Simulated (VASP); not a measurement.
# GaSb (F-43m) in VASP: a series of runs, part 2 of 2

VASP 6.6.1.

## (4) Single point, LDA, spin-orbit coupling, no magnetisation (volume scaled by 1.04)

Input file INCAR:

```
SYSTEM = GaSb
ALGO     = Fast           ! electronic algorithm
EDIFF    = 1E-8           ! SCF threshold, eV
ENCUT    = 520            ! plane-wave cutoff, eV
GGA_COMPAT= .False.      
ISIF     = 2              ! what is computed and relaxed
ISMEAR   = 0              ! smearing method
LASPH    = .True.         ! aspherical terms in the spheres
LCHARG   = .False.        ! write CHGCAR
LORBIT   = 11             ! projections on sites
LREAL    = .False.        ! projectors in reciprocal space
LSORBIT  = .True.         ! spin-orbit coupling
LWAVE    = .False.        ! write WAVECAR
MAGMOM   = 0 0 0 0 0 0    ! initial moments
NBANDS   = 20             ! bands
NELM     = 60             ! most SCF steps
PREC     = Accurate       ! precision mode
SIGMA    = 0.1            ! smearing width, eV
```

Input file KPOINTS:

```
k-points
0
Gamma
  6 6 6
  0 0 0
```

Input file POSCAR:

```
GaSb
1.0
    0.0000000000      3.0992546163      3.0992546163
    3.0992546163      0.0000000000      3.0992546163
    3.0992546163      3.0992546163      0.0000000000
Sb Ga
1 1
Cartesian
    4.6488819244      4.6488819244      4.6488819244
    0.0000000000      0.0000000000      0.0000000000
```

Potentials or basis: VASP PAW LDA potentials, release 64 (Sb, Ga_d).

Run with:

```
> cat potpaw_LDA.64/Sb/POTCAR potpaw_LDA.64/Ga_d/POTCAR > POTCAR
> mpirun -np 1 vasp_ncl > vasp.out
```

OUTCAR:

```text
SYSTEM = GaSb
   EDIFF = 1E-8
   ENCUT = 520
   ISIF = 2
   ISMEAR = 0
   LASPH = .True.
   LORBIT = 11
   LREAL = .False.
   LSORBIT = .True.
   NELM = 60
   PREC = Accurate

 ion  position               nearest neighbor table
   1  0.750  0.750  0.750-   2 2.68   2 2.68   2 2.68   2 2.68
   2  0.000  0.000  0.000-   1 2.68   1 2.68   1 2.68   1 2.68

  LATTYP: Found a face centered cubic cell.
 ALAT       =     6.1985092326

  Lattice vectors:

 A1 = (   0.0000000000,   3.0992546163,   3.0992546163)
 A2 = (   3.0992546163,   0.0000000000,   3.0992546163)
 A3 = (   3.0992546163,   3.0992546163,   0.0000000000)

Analysis of symmetry for initial positions (statically):
=====================================================================
 Subroutine PRICEL returns:
 Original cell was already a primitive cell.

 Routine SETGRP: Setting up the symmetry group for a
 face centered cubic supercell.

 Subroutine GETGRP returns: Found 24 space group operations
 (whereof 24 operations were pure point group operations)
 out of a pool of 48 trial point group operations.

[... 741 lines left out ...]
     0.0000000     0.0000000     0.0000000     0.0000000     0.0000000     0.0000000     0.0000000
     0.0000000     0.0000000     0.0000000     0.0000000     0.0000000     0.0000000     0.0000000
     0.0000000     0.0000000     0.0000000     0.0000000     0.0000000     0.0000000     0.0000000
     0.0000000     0.0000000     0.0000000     0.0000000     0.0000000     0.0000000     0.0000000
     0.0000000     0.0000000     0.0000000     0.0000000     0.0000000     0.0000000     0.0000000
     0.0000000     0.0000000     0.0000000     0.0000000     0.0000000     0.0000000     0.0000000

 Ion:    2  E_soc:     -0.0126522
 l=   1
     0.0000000    -0.0012900    -0.0012900
    -0.0012900     0.0000000    -0.0012900
    -0.0012900    -0.0012900     0.0000000
 l=   2
     0.0000000    -0.0001496     0.0000000    -0.0001496    -0.0006691
    -0.0001496     0.0000000    -0.0005018    -0.0001496    -0.0001673
     0.0000000    -0.0005018     0.0000000    -0.0005018     0.0000000
    -0.0001496    -0.0001496    -0.0005018     0.0000000    -0.0001673
    -0.0006691    -0.0001673     0.0000000    -0.0001673     0.0000000
 l=   3
     0.0000000     0.0000000     0.0000000     0.0000000     0.0000000     0.0000000     0.0000000
     0.0000000     0.0000000     0.0000000     0.0000000     0.0000000     0.0000000     0.0000000
     0.0000000     0.0000000     0.0000000     0.0000000     0.0000000     0.0000000     0.0000000
     0.0000000     0.0000000     0.0000000     0.0000000     0.0000000     0.0000000     0.0000000
     0.0000000     0.0000000     0.0000000     0.0000000     0.0000000     0.0000000     0.0000000
     0.0000000     0.0000000     0.0000000     0.0000000     0.0000000     0.0000000     0.0000000
     0.0000000     0.0000000     0.0000000     0.0000000     0.0000000     0.0000000     0.0000000

 total charge

# of ion       s       p       d       tot
------------------------------------------
    1        1.143   1.321   0.026   2.491
    2        0.925   0.730   9.958  11.613
--------------------------------------------------
tot          2.068   2.051   9.984  14.104

 magnetization (x)

# of ion       s       p       d       tot
------------------------------------------
    1       -0.000   0.000  -0.000   0.000
    2       -0.000  -0.000   0.000  -0.000
--------------------------------------------------
tot         -0.000  -0.000  -0.000  -0.000

 magnetization (y)

# of ion       s       p       d       tot
------------------------------------------
    1        0.000   0.000   0.000   0.000
    2       -0.000   0.000   0.000   0.000
--------------------------------------------------
tot         -0.000   0.000   0.000   0.000

 magnetization (z)

# of ion       s       p       d       tot
------------------------------------------
    1       -0.000  -0.000   0.000  -0.000
    2       -0.000   0.000   0.000  -0.000
--------------------------------------------------
tot         -0.000  -0.000   0.000  -0.000
```

OSZICAR:

```text
N       E                     dE             d eps       ncg     rms          rms(c)
DAV:   1     0.106304922481E+03    0.10630E+03   -0.84785E+03   896   0.220E+03
DAV:   2     0.291398618960E+01   -0.10339E+03   -0.10207E+03   956   0.426E+02
[... 12 lines left out ...]
RMM:  15    -0.867282488751E+01    0.15078E-06   -0.27776E-06  1077   0.158E-02    0.267E-03
RMM:  16    -0.867282490921E+01   -0.21699E-07   -0.11469E-06  1170   0.591E-03    0.130E-03
RMM:  17    -0.867282495367E+01   -0.44459E-07   -0.55306E-07   913   0.311E-03    0.123E-03
RMM:  18    -0.867282497765E+01   -0.23982E-07   -0.26501E-07   686   0.185E-03    0.118E-03
RMM:  19    -0.867282497749E+01    0.15643E-09   -0.16664E-07   672   0.115E-03    0.835E-04
RMM:  20    -0.867282496582E+01    0.11671E-07   -0.11931E-07   876   0.150E-03    0.131E-04
RMM:  21    -0.867282497042E+01   -0.46002E-08   -0.56029E-08   656   0.108E-03
   1 F= -.86728250E+01 E0= -.86723338E+01  d E =-.982427E-03  mag=     0.0000     0.0000     0.0000
```

What came out:

```
Free energy                                           : -8.6728 eV
Pressure                                              : -3.1 GPa
Valence electrons inside the program's atomic spheres : Sb 2.49; Ga 11.61
```

## (5) Single point, revPBE (atoms moved at random, drawn with an rms of 0.05 Å)

Input file run.py:

```python
from ase.calculators.vasp import Vasp
from ase.dft.bandgap import bandgap
from ase.io import read

atoms = read('GaSb.xyz')
calc = Vasp(
    directory='calc',
    xc='revpbe',
    pp='PBE',
    setups='minimal',
    prec='Accurate',
    encut=500,
    ediff=1e-07,
    ismear=-5,
    sigma=0.05,
    lreal=False,
    lasph=True,
    nelm=100,
    algo='Normal',
    isif=2,
    lwave=False,
    lcharg=True,
    lelf=True,
    lvhar=True,
    kpts=[8, 8, 8],
    gamma=True,
)
atoms.calc = calc

print('energy (eV):', atoms.get_potential_energy())
print('free energy (eV):', atoms.get_potential_energy(force_consistent=True))
print('forces (eV/A):')
print(atoms.get_forces())
print('stress (eV/A^3, Voigt):', atoms.get_stress())
print('Fermi level (eV):', calc.get_fermi_level())
gap, top, bottom = bandgap(calc)
print('band gap (eV):', gap, 'from (spin, k, band)', top, 'to', bottom)
```

Input file GaSb.xyz:

```xyz
2
Lattice="0.0000000000 3.0590000000 3.0590000000 3.0590000000 0.0000000000 3.0590000000 3.0590000000 3.0590000000 0.0000000000" Properties=species:S:1:pos:R:3 pbc="T T T"
Sb     4.5704702540      4.5943702210      4.5615349150
Ga     0.0342730360     -0.0050504090      0.0217709030
```

Potentials or basis: VASP PAW PBE potentials, release 64 (Sb, Ga).

Run with:

```
> python run.py
```

It converged, with:

* Free energy: -6.7469 eV
* Pressure: 3.9 GPa
* Largest force: 0.635 eV/Å
* Band gap on the k mesh: 0.05 eV, direct

Forces on the atoms (eV/Å):
```
Sb   0.449 -0.155  0.421
Ga  -0.449  0.155 -0.421
```

Stress tensor (GPa, compression positive):
```
 3.83 -1.14  0.39
-1.14  3.89 -1.22
 0.39 -1.22  3.84
```

Levels at points of the mesh, in eV from the valence-band top:
| k point | band 1 | band 2 | band 3 | band 4 | band 5 | band 6 | band 7 | band 8 |
| --- | --- | --- | --- | --- | --- | --- | --- | --- |
| (0.00, 0.00, 0.00) | -11.59 | -0.39 | -0.12 | 0.00 | 0.05 | 2.51 | 2.62 | 2.84 |
| (0.50, 0.00, 0.00) | -10.04 | -6.44 | -1.47 | -1.14 | 0.31 | 3.38 | 3.86 | 6.42 |
| (0.00, 0.50, 0.00) | -9.94 | -6.71 | -1.35 | -1.21 | 0.48 | 3.59 | 3.80 | 6.50 |
| (0.00, 0.00, 0.50) | -10.03 | -6.45 | -1.47 | -1.13 | 0.32 | 3.38 | 3.86 | 6.42 |
| (0.50, 0.50, 0.50) | -10.09 | -6.28 | -1.44 | -1.20 | 0.22 | 3.41 | 3.74 | 6.37 |
| (0.50, 0.50, 0.00) | -9.22 | -6.91 | -2.76 | -2.66 | 0.78 | 1.20 | 8.51 | 8.67 |
| (0.00, 0.50, 0.50) | -9.22 | -6.90 | -2.77 | -2.66 | 0.78 | 1.21 | 8.50 | 8.68 |
| (0.50, 0.00, 0.50) | -9.21 | -6.92 | -2.71 | -2.70 | 0.81 | 1.17 | 8.56 | 8.62 |

Caveat: the PAW data sets were made with another functional, which shifts forces and pressure a little; spin-orbit coupling is left out, which moves the levels of the heavy elements.

## (6) Single point, r2SCAN

Input file INCAR:

```
ALGO     = Normal         # electronic algorithm
EDIFF    = 1E-7           # SCF threshold, eV
ENCUT    = 520            # plane-wave cutoff, eV
ISIF     = 2              # what is computed and relaxed
ISMEAR   = 0              # smearing method
LASPH    = T              # aspherical terms in the spheres
LCHARG   = F              # write CHGCAR
LMAXMIX  = 4              # l up to which the mixer works
LMIXTAU  = T            
LREAL    = F              # projectors in reciprocal space
LWAVE    = F              # write WAVECAR
METAGGA  = R2SCAN         # meta-GGA
NBANDS   = 16             # bands
NELECT   = 17.5         
NELM     = 100            # most SCF steps
PREC     = Accurate       # precision mode
SIGMA    = 0.05           # smearing width, eV
```

Input file KPOINTS:

```
k-points
0
Gamma
  8 8 8
```

Input file POSCAR:

```
GaSb
4.3261
    0.000000000000      0.707103395668      0.707103395668
    0.707103395668      0.000000000000      0.707103395668
    0.707103395668      0.707103395668      0.000000000000
Sb Ga
1 1
Direct
    0.7500000000      0.7500000000      0.7500000000
    0.0000000000      0.0000000000      0.0000000000
```

Potentials or basis: VASP PAW PBE potentials, release 54 (Sb, Ga_d).

Run with:

```
> cat potpaw_PBE.54/Sb/POTCAR potpaw_PBE.54/Ga_d/POTCAR > POTCAR
> mpirun -np 1 vasp_std > vasp.out
```

These settings aren't checked as converged (typed here: LMAXMIX = 4; NELECT = 17.5): the numbers below hold their error.

What came out:

| Item | Value |
| --- | --- |
| Free energy | -39.5487 eV |
| Band gap on the k mesh | none (metal or under the smearing width) |

Caveat: the cell is charged against a uniform background, so pressure and absolute levels hang on convention; the PAW data sets were made with another functional, which shifts forces and pressure a little.

## (7) Overview

| level | potentials or basis | spin | cell | k mesh | cutoff (eV) | smearing | further INCAR settings | other keys | gap on the mesh (eV) | pressure (GPa) |
| --- | --- | --- | --- | --- | --- | --- | --- | --- | --- | --- |
| PBEsol | VASP PAW PBE potentials, release 64 (Sb, Ga_d) | off | as given | 8 × 8 × 8 | 520 | gaussian 0.1 eV | ALGO = Normal; EDIFF = 1.00e-06 | - | none | -0.1 |
| LDA | VASP PAW LDA potentials, release 64 (Sb, Ga_d) | SOC, no magnetisation | volume scaled by 1.04 | 6 × 6 × 6 | 520 | gaussian 0.1 eV | ALGO = Fast; EDIFF = 1e-08; NBANDS = 20 | EDIFF = 1e-08; NBANDS = 20 | - | -3.1 |
| revPBE | VASP PAW PBE potentials, release 64 (Sb, Ga) | off | atoms moved at random, drawn with an rms of 0.05 Å | 8 × 8 × 8 | 500 | tetrahedron | ALGO = Normal; EDIFF = 1.00e-07 | - | 0.05 | 3.9 |

Alike in all rows: task single point.

Caveats: the PAW data sets were made with another functional, which shifts forces and pressure a little (some runs); this crystal is a semiconductor, whose small gap the functional closes, so the metal is an error of the method (some runs); spin-orbit coupling is left out, which moves the levels of the heavy elements (some runs).

Absolute energies hang on the potentials; compare differences alone.

## (8) How close it comes

Step 2. A measured gap of GaSb is 0.811 eV (direct; 4.2 K; a printed reference work, data compilation); the calculated 0.00 eV misses it by -0.81 eV. Spin-orbit coupling on Ga, Sb is left out. The value is that of PBEsol on a finite k mesh, which can miss the band edges, without temperature or zero-point motion. Semilocal functionals fall short of measured gaps as a rule.

Step 3. Against the measured gap of GaSb, 0.811 eV (direct; 4.2 K; a printed reference work, data compilation), the calculated 0.00 eV is off by -0.81 eV. Spin-orbit coupling on Ga, Sb is left out. The value is that of PBEsol on a finite k mesh, which can miss the band edges, without temperature or zero-point motion. Semilocal functionals fall short of measured gaps as a rule.
